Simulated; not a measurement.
## TiOs: levels with and without spin–orbit coupling

```
Ti Os
1.0
     3.08000    0.00000    0.00000
     0.00000    3.08000    0.00000
     0.00000    0.00000    3.08000
Ti Os
1 1
Direct
  0.50000 0.50000 0.50000
  0.00000 0.00000 0.00000
```

Atoms are numbered in the order listed.

The cell is COD entry 1537945, as deposited and not checked against the literature; nothing was relaxed.

Methods: DFT, PBE, all-electron LAPW, scalar-relativistic; DFT, PBE, all-electron LAPW, Dirac equation with spin-orbit coupling.

The runs use a Γ-centred 13×13×13 k mesh, Fermi–Dirac smearing of 0.03 eV, basis error target 0.5 meV/atom, no spin polarisation.

Levels between -4 and 1 eV, each run counted from its own valence-band top where it has a gap, else its Fermi level. Scalar levels are listed once for both spins; with the coupling every spinor state is counted. Levels near the edges of the range can cross them.

(1) At Γ (0.000, 0.000, 0.000) the scalar-relativistic levels are -1.35 (×3). What are they with spin–orbit coupling?

(2) At R (0.500, 0.500, 0.500) the scalar-relativistic levels are -3.70 (×3), -1.58 (×3). What are they with spin–orbit coupling?

(3) At M (0.500, 0.500, 0.000) the scalar-relativistic levels are -3.19 (×2), 0.88 (×2). What are they with spin–orbit coupling?

Answers

(1) -1.52 (×4), -1.03 (×2).

(2) -3.87 (×4), -3.46 (×2), -2.17 (×2), -1.33 (×4).

(3) -3.33 (×2), -3.08 (×2), 0.34 (×2).

Time and hardware: of two timed runs behind this (inputs of 2 atoms), the shorter took 47 s of wall time and the longer 5.9 min, on one thread of Intel Xeon Platinum 8488C (Sapphire Rapids), where recorded. Some hosts were shared, so the times are rough. The program was a development build.
